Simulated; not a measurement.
# SiC (Moissanite 3C) (F-43m): settings compared, part 2 of 2

The steps go on from the part before.

## (3) Relaxation of cell and atoms, revPBE

File input.yaml:

```yaml
crystal:
  lattice:
    - [0.0, 2.179, 2.179]
    - [2.179, 0.0, 2.179]
    - [2.179, 2.179, 0.0]
  atoms:
    - { symbol: Si, position: [0.0, 0.0, 0.0] }
    - { symbol: C, position: [0.75, 0.75, 0.75] }
hamiltonian:
  xc: revpbe
  pseudopotentials: { kind: paw }
kpoints:
  mp_grid: { grid: [10, 10, 10] }
scf:
  occupations: { method: fermi_dirac, width: 0.05 }
output:
  forces: true
  stress: true
  eigenvalues: true
relax:
  f_tol: 0.01
  max_steps: 40
  cell: { stress_tol: 0.05 }
```

Potentials or basis: built-in PAW.

On the command line:

```
$ dft run input.yaml --threads 2 --pin off --max-ram 5632MiB --backend cpu --events-out ev --progress --plain --runs-dir out
```

Wall time 5.5 s (2 threads of Arm Neoverse V1, shared host); peak memory 0.28 GiB.

It converged, with:

```
Free energy                            : -890.2756 eV
Relaxed volume                         : 10.62 Å³/atom
Relaxed cell                           : a = 3.109 Å, b = 3.109 Å, c = 3.109 Å, α = 60.00°, β = 60.00°, γ = 60.00°
Space group after relaxing (to 0.05 Å) : F-43m (No. 216)
Energy gained by relaxing              : 4.8 meV/atom
Ionic steps                            : 7
Pressure after relaxing                : 0.0 GPa
Band gap on the k mesh                 : 1.39 eV, indirect (least direct gap 4.53 eV)
```

Step by step:
| step | energy change (eV) | largest force (eV/Å) | volume (Å³) |
| --- | --- | --- | --- |
| 1 | 0.0000 | 0.0000 | 20.69 |
| 2 | -0.0070 | 0.0000 | 20.98 |
| 3 | -0.0087 | 0.0000 | 21.23 |
| 4 | -0.0087 | 0.0000 | 21.23 |
| 5 | -0.0096 | 0.0000 | 21.23 |
| 6 | -0.0096 | 0.0000 | 21.24 |
| 7 | -0.0096 | 0.0000 | 21.24 |

Final structure:
```
CELL_PARAMETERS angstrom
0.00000 2.19814 2.19814
2.19814 0.00000 2.19814
2.19814 2.19814 0.00000
ATOMIC_POSITIONS crystal
Si 0.00000 0.00000 0.00000
C 0.75000 0.75000 0.75000
```

Levels at points of the mesh, in eV from the valence-band top:
| k point | band 1 | band 2 | band 3 | band 4 | band 5 | band 6 | band 7 | band 8 |
| --- | --- | --- | --- | --- | --- | --- | --- | --- |
| (0.00, 0.00, 0.00) | -15.22 | 0.00 | 0.00 | 0.00 | 5.91 | 7.16 | 7.16 | 7.16 |
| (0.00, 0.00, -0.50) | -11.77 | -8.39 | -1.05 | -1.05 | 5.22 | 7.14 | 7.14 | 9.94 |
| (0.00, -0.50, -0.50) | -10.35 | -7.70 | -3.14 | -3.14 | 1.39 | 4.28 | 13.79 | 13.79 |

Caveat: the plane-wave basis is chosen anew once the cell has moved, so the energies of steps on either side of that aren't comparable; the PAW data sets come from PBE, with cores solved anew for the run's functional, which leaves a small shift of forces and pressure.

## (4) Relaxation of cell and atoms, BLYP

Changes to input.yaml since step 3:

```diff
@@ -9,3 +9,3 @@
 hamiltonian:
-  xc: revpbe
+  xc: blyp
   pseudopotentials: { kind: paw }
```

Potentials or basis: built-in PAW.

On the command line:

```
$ dft run input.yaml --threads 2 --pin off --max-ram 5632MiB --backend cpu --events-out ev --progress --plain --runs-dir out
```

What it wrote:

```text
Warning: RAYON_NUM_THREADS=2 ignored (pool sized by the plan → 2); use --threads N
Engine: dft, aarch64-unknown-linux-gnu
Pseudopotentials: kind: paw
Pseudopotential: Si, paw, valence charge 4, recommended cutoff 420 eV (normal), Si.paw
Pseudopotential: C, paw, valence charge 4, recommended cutoff 420 eV (normal), C.paw
Functional definition: BLYP
  parameter beta = 0.0042
  parameter a = 0.04918
  parameter b = 0.132
  parameter c = 0.2533
  parameter d = 0.349
  exchange = b88_x(beta = beta)
  correlation = lyp_c(a = a, b = b, c = c, d = d)
Crystal: 2 atoms, lattice volume = 20.692 Å³
Basis set: ecut = 420 eV, 411 PW (Γ), exchange–correlation on 48×48×48 points (8 copies of the dense FFT grid, shifted against one another)
Bands: 8, of which v1, the nominal top of the filled ones, is band 4 counted from 1 (3 counted from 0)
Symmetry: 24 space group operations
Space group: F-43m (ITA 216), of the structure as read, at distance tolerance 2.7e-5 Å
k-points: 47 of 1000 (time reversal used)
Non-local potential: Si, projectors of the file, l = 0: 2, l = 1: 2, l = 2: 2
Non-local potential: C, projectors of the file, l = 0: 2, l = 1: 2, l = 2: 1
PAW form: soft (Blöchl's): semilocal exchange-correlation on the pseudo side does not see the compensation charge
PAW frozen core: Si, regenerated for the run's functional, and the local potential with it (the file was generated under x = pbe(κ = 0.804, μ = 0.2195149727645171), c = pbe(β = 0.06672455060314922))
PAW frozen core: C, regenerated for the run's functional, and the local potential with it (the file was generated under x = pbe(κ = 0.804, μ = 0.2195149727645171), c = pbe(β = 0.06672455060314922))
PAW one-centre angular grid: Si, 110 points (default); XC on 64 Gauss nodes
PAW one-centre angular grid: C, 110 points (default); XC on 64 Gauss nodes
[... 76 lines left out ...]
Free energy (F): -891.540869 eV
Harris-Foulkes:  -891.540869 eV  (|F-HF|=4.55e-13)
Internal energy: -891.540869 eV  (E = F + TS)
E sigma→0 (E₀):  -891.540869 eV
Fermi energy:    10.295055 eV
--- Per-component energies (eV) ---
  E_band       = 29.552405
  E_kinetic    = 135.279459
  E_local      = -110.678240  (includes V_loc(G=0)·N_el)
  E_nonlocal   = 53.253478
  E_hartree    = 33.760445
  E_xc         = -103.036110
  E_vxc        = -105.876935  (∫ρ·V_xc dr)
  E_paw        = -618.820613  (= ΣΔE_a)
  E_vpaw       = -9.946254  (= ΣTr[D̂ρ^β])
  E_aug_tail   = 0.000013  (compensation charges beyond the density's cutoff)
  E_ewald      = -281.315404
  E_core_change = 0.016102  (= ΣΔE_core)
  E_smearing   = -0.000000  (= −TS)
  E_closure    = 0.000000  (closes the sum)
  Σ components = -891.540869   (vs F -891.540869, Δ=0.00e0)
--- Forces (eV/Å), atoms counted from 1 ---
  atom   1  Si    -0.00000000     0.00000000     0.00000000
  atom   2  C      0.00000000    -0.00000000    -0.00000000
  max |Σ_I F_I| component: 7.40e-17 eV/Å
--- Stress (GPa, compression-positive) ---
        0.001846       0.000000       0.000000
        0.000000       0.001846       0.000000
        0.000000       0.000000       0.001846
  P = ⅓ Tr σ = 0.0018 GPa (0.018 kbar)
--- Band table (eV; the first three rows and the last of 47) ---
  k-point 0: bands = ["-5.5640", "9.4134", "9.4134", "9.4134", "15.3695", "16.5558", "16.5558", "16.5558"]
  k-point 1: bands = ["-5.3761", "8.4369", "9.2833", "9.2833", "15.6689", "16.7827", "16.7892", "16.7892"]
  k-point 2: bands = ["-4.8213", "6.3923", "8.9838", "8.9838", "15.4144", "17.1608", "17.1608", "17.9569"]
  k-point 46: bands = ["-0.6004", "2.3934", "4.9018", "5.1313", "14.2811", "17.3319", "19.2623", "20.4126"]
--- Relaxed structure (5 steps of the walk, 5 accepted, 2 SCFs on fresh bases) ---
  F+E_penalty+E_count = -891.54086900 eV   max|allowed force component| = 2.197e-16 eV/Å   (the final SCF, on the basis selected at the relaxed cell)
  cell:  # Å, volume = 21.4668 Å³
    - [1.3120582984706146e-33, 2.2058651880723676, 2.2058651880723676]
    - [2.2058651880723676, 2.5731628766122733e-33, 2.2058651880723676]
    - [2.2058651880723676, 2.2058651880723676, 4.573096399523793e-33]
  atoms:
    - { symbol: Si, position: [8.939871003518462e-34, -5.257122907321362e-34, -9.473869477467042e-34] }
    - { symbol: C, position: [0.7499999999999999, 0.7499999999999999, 0.7499999999999999] }
```

Wall time 5.6 s (2 threads of Arm Neoverse V1, shared host); peak memory 0.28 GiB.

What came out:

```yaml
Free_energy: -891.5409 eV
Relaxed_volume: 10.73 Å³/atom
Relaxed_cell: a = 3.120 Å, b = 3.120 Å, c = 3.120 Å, α = 60.00°, β = 60.00°, γ = 60.00°
Space_group_after_relaxing_to_0.05_Å: F-43m (No. 216)
Energy_gained_by_relaxing: 9.1 meV/atom
Ionic_steps: 7
Pressure_after_relaxing: 0.0 GPa
Band_gap_on_the_k_mesh: 1.73 eV, indirect (least direct gap 4.78 eV)
```

The path:
```tsv
step	energy change (eV)	largest force (eV/Å)	volume (Å³)
1	0.0000	0.0000	20.69
2	-0.0130	0.0000	21.08
3	-0.0164	0.0000	21.43
4	-0.0163	0.0000	21.45
5	-0.0183	0.0000	21.45
6	-0.0183	0.0000	21.47
7	-0.0183	0.0000	21.47
```

Final structure:
```
Si C
1.0
     0.00000    2.20587    2.20587
     2.20587    0.00000    2.20587
     2.20587    2.20587    0.00000
Si C
1 1
Direct
  0.00000 0.00000 0.00000
  0.75000 0.75000 0.75000
```

Caveat: the plane-wave basis is chosen anew once the cell has moved, so the energies of steps on either side of that aren't comparable; the pressure holds a Pulay correction of +0.4 GPa for the finite cutoff; the PAW data sets come from PBE, with cores solved anew for the run's functional, which leaves a small shift of forces and pressure.

## (5) Relaxation of cell and atoms, r2SCAN

Changes to input.yaml since step 4:

```diff
@@ -9,3 +9,3 @@
 hamiltonian:
-  xc: blyp
+  xc: r2scan
   pseudopotentials: { kind: paw }
```

On the command line:

```
$ dft run input.yaml --threads 2 --pin off --max-ram 5632MiB --backend cpu --events-out ev --progress --plain --runs-dir out
```

Wall time 5.5 s (2 threads of Arm Neoverse V1, shared host); peak memory 0.34 GiB.

The run converged. Its results:

```
Free energy                            : -891.3339 eV
Relaxed volume                         : 10.33 Å³/atom
Relaxed cell                           : a = 3.080 Å, b = 3.080 Å, c = 3.080 Å, α = 60.00°, β = 60.00°, γ = 60.00°
Space group after relaxing (to 0.05 Å) : F-43m (No. 216)
Energy gained by relaxing              : 0.0 meV/atom
Ionic steps                            : 4
Pressure after relaxing                : 0.0 GPa
Band gap on the k mesh                 : 1.71 eV, indirect (least direct gap 5.05 eV)
```

Final structure:
```cif
data_structure
_symmetry_space_group_name_H-M 'P 1'
_symmetry_Int_Tables_number 1
_cell_length_a 3.0804
_cell_length_b 3.0804
_cell_length_c 3.0804
_cell_angle_alpha 60.000
_cell_angle_beta 60.000
_cell_angle_gamma 60.000
_cell_volume 20.67
loop_
_atom_site_label
_atom_site_type_symbol
_atom_site_fract_x
_atom_site_fract_y
_atom_site_fract_z
_atom_site_occupancy
Si1 Si 0.00000 0.00000 0.00000 1
C1 C 0.75000 0.75000 0.75000 1
```

Levels at points of the mesh, in eV from the valence-band top:
| k point | band 1 | band 2 | band 3 | band 4 | band 5 | band 6 | band 7 | band 8 |
| --- | --- | --- | --- | --- | --- | --- | --- | --- |
| (0.00, 0.00, 0.00) | -16.19 | 0.00 | 0.00 | 0.00 | 6.82 | 7.86 | 7.86 | 7.86 |
| (0.00, 0.00, -0.50) | -12.56 | -8.83 | -1.11 | -1.11 | 5.99 | 7.75 | 7.75 | 10.94 |
| (0.00, -0.50, -0.50) | -11.09 | -8.06 | -3.33 | -3.33 | 1.71 | 4.82 | 15.12 | 15.12 |

Caveat: the plane-wave basis is chosen anew once the cell has moved, so the energies of steps on either side of that aren't comparable; the PAW data sets come from PBE, with cores solved anew for the run's functional, which leaves a small shift of forces and pressure. A k mesh can miss the band edges.

## (6) Summary

```tsv
level	cutoff (eV)	gap on the mesh (eV)	pressure (GPa)	relaxed volume (Å³/atom)
RPBE	420	1.40	0.0	10.66
revPBE	420	1.39	0.0	10.62
BLYP	420	1.73	0.0	10.73
r2SCAN	500	1.71	0.0	10.33
```

Alike in all rows: task relaxation of cell and atoms; potentials or basis built-in PAW; no spin polarisation; cell relaxed; k mesh 10 × 10 × 10; smearing fermi-dirac 0.05 eV.

Caveats: the plane-wave basis is chosen anew once the cell has moved, so the energies of steps on either side of that aren't comparable; the PAW data sets come from PBE, with cores solved anew for the run's functional, which leaves a small shift of forces and pressure.

Total energies depend on the potentials used, so only differences within one code and one set of settings carry meaning.
